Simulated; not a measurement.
A surface is cut from this relaxed crystal of WN2:

```cif
data_structure
_symmetry_space_group_name_H-M 'R-3m:H'
_symmetry_Int_Tables_number 166
_cell_length_a 3.0178
_cell_length_b 3.0178
_cell_length_c 17.1157
_cell_angle_alpha 90.000
_cell_angle_beta 90.000
_cell_angle_gamma 120.000
_cell_volume 134.99
loop_
_atom_site_label
_atom_site_type_symbol
_atom_site_symmetry_multiplicity
_atom_site_Wyckoff_symbol
_atom_site_fract_x
_atom_site_fract_y
_atom_site_fract_z
_atom_site_occupancy
W1 W 3 a 0.00000 0.00000 0.00000 1
N1 N 6 c 0.33333 0.66667 0.93925 1
```

Miller indices refer to the conventional cell of R-3m (No. 166), a = 3.018 Å, b = 3.018 Å, c = 17.116 Å, α = 90.00°, β = 90.00°, γ = 120.00°. The bulk's gap is 0.27 eV.

The (001) slab of 9 planes, 16.1 Å thick with 15 Å of vacuum as cut; outer planes W (top) and N (bottom).

Method: DFT PBE, scalar-relativistic, plane waves, PAW. Settings: cutoff 420 eV, Γ-centred mesh 12×12×1 on the computed 9-atom cell, Gaussian smearing of 0.05 eV; no spin polarisation. The cell repeats along c with a dipole correction in the vacuum.

With the atoms at the bulk's places:

```yaml
Surface_energy_mean_of_both_faces: 8.51 J/m²
Gap_of_the_slab_on_the_mesh: none (metal or semimetal)
Work_function: 4.94 eV (top), 7.63 eV (bottom)
Dipole_of_the_slab_along_+c_per_cell: 0.12 e·Å
```

Q: What changes when all atoms relax within this surface cell and its symmetry?

A: The energy falls by 0.091 J/m² a face, and the largest move is 0.30 Å.

| Property | Result |
| --- | --- |
| Surface energy (mean of both faces) | 8.42 J/m² |
| Gap of the slab on the mesh | none (metal or semimetal) |
| Work function | 5.04 eV (top), 7.63 eV (bottom) |
| Dipole of the slab along +c, per cell | 0.11 e·Å |

```csv
plane (bottom to top),atoms,"spacing to next, bulk (Å)",relaxed (Å),change (%)
1,N,3.626,3.271,-9.8
2,N,1.040,1.034,-0.5
3,W,1.040,1.045,+0.5
4,N,3.626,3.774,+4.1
5,N,1.040,1.031,-0.8
6,W,1.040,1.051,+1.1
7,N,3.626,3.403,-6.2
8,N,1.040,0.908,-12.6
9,W,,,
```

Spin-orbit coupling is left out, which matters for the bands of heavy elements. Gaps are read on the k points sampled, so a band crossing between them can be missed.

Wall times, where recorded: PBE single point (2 runs, 3 to 9 atoms), 13 to 81 s each; PBE cell relaxation (3 atoms), 2.1 min; PBE relaxation (9 atoms), 4.6 min. They ran on one thread of various AMD EPYC, Arm Neoverse and Intel Xeon processors. Launch command of the longest: `dft run input.yaml --threads 1 --pin off --max-ram 2560MiB --backend cpu --events-out ev --progress --plain --runs-dir out`. Each time covers all that its run computed. The hosts were shared, so the times are rough. The program was a development build.
